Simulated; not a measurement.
# SnS: Ca on a Sn site

Theory: DFT PBE, scalar-relativistic, plane waves, PAW. Run with 420 eV cutoff, 2×2×2 k-mesh, Gaussian smearing of 0.01 eV, collinear spin in charge -1 alone.

Host crystal, relaxed:

```cif
data_structure
_symmetry_space_group_name_H-M 'P 1'
_symmetry_Int_Tables_number 1
_cell_length_a 11.4474
_cell_length_b 4.0223
_cell_length_c 4.4566
_cell_angle_alpha 90.000
_cell_angle_beta 90.000
_cell_angle_gamma 90.000
_cell_volume 205.20
loop_
_atom_site_label
_atom_site_type_symbol
_atom_site_fract_x
_atom_site_fract_y
_atom_site_fract_z
_atom_site_occupancy
Sn1 Sn 0.62153 0.25000 0.36950 1
Sn2 Sn 0.37847 0.75000 0.63050 1
Sn3 Sn 0.87847 0.75000 0.86950 1
Sn4 Sn 0.12153 0.25000 0.13050 1
S1 S 0.34985 0.25000 0.02261 1
S2 S 0.65015 0.75000 0.97739 1
S3 S 0.15015 0.75000 0.52261 1
S4 S 0.84985 0.25000 0.47739 1
```

Supercell of 32 atoms, rows in host cell vectors: 0 0 2; 0 2 -1; -1 0 0. Atoms relax at the host's cell from a start displaced at random by 0.05 Å near the defect, so other minima may exist. The cell is small, so energies carry finite-size errors of tenths of an eV. The host's Kohn–Sham gap is 0.93 eV. Atoms are taken from and returned to the elements' standard states. Charged cells are corrected for image charges with the computed static dielectric tensor (mean 29.9) and aligned with the host's potential at far atoms (alignment terms reach 0.08 eV). No band-filling term is added, and the Fermi level counts from the host's valence band top.

Starting moments were lost in some runs.

Defect: Ca on a Sn site set at (0.622, 0.250, 0.369) of the host cell. Before relaxation its nearest neighbours are 1 S at 2.66 Å, 2 S at 2.68 Å.

```json
{"charge": "0", "E_f at the valence band top (eV)": "-2.82", "over the neutral state (eV)": "0.00", "moment (μB)": "0.00", "largest move (Å)": "0.21", "atoms near the site": "1 S at 2.77 Å, 2 S at 2.82 Å, 2 S at 3.03 Å"}
{"charge": "-1", "E_f at the valence band top (eV)": "-1.66", "over the neutral state (eV)": "1.16", "moment (μB)": "0.00", "largest move (Å)": "0.26", "atoms near the site": "1 S at 2.78 Å, 2 S at 2.81 Å, 2 S at 3.00 Å"}
{"charge": "-2", "E_f at the valence band top (eV)": "-0.20", "over the neutral state (eV)": "2.62", "moment (μB)": "0.00", "largest move (Å)": "0.27", "atoms near the site": "1 S at 2.79 Å, 2 S at 2.80 Å, 1 S at 3.01 Å, 1 S at 3.02 Å"}
```

Among the charges computed the stable one is 0 at the valence band top and stays so across the gap. In charge -1, -2 the extra carrier would gain by moving to a band edge of the host, so it isn't bound in the gap. In charge -1, -2 the cell has partly filled bands: a level of the defect may be part filled, the carrier may sit in the host's bands, or levels may cross between the k points, so transitions that involve it are doubtful.

Cost: 7 of the runs behind this needed 4 s to 3.4 min of wall time each (median 25 s), on 1 to 10 threads of various Arm Neoverse and Intel Xeon processors (where recorded). Of these: PBE single point, 17 s on 4 threads; PBE relaxation (3 runs), 79 s to 3.4 min each on 4 threads. Launch command of the longest: `dft run input.yaml --threads 4 --pin off --max-ram 10240MiB --backend cpu --events-out ev --progress --plain --runs-dir out`. This isn't a like-for-like benchmark. Some machines were shared with other jobs. The program was a development build.
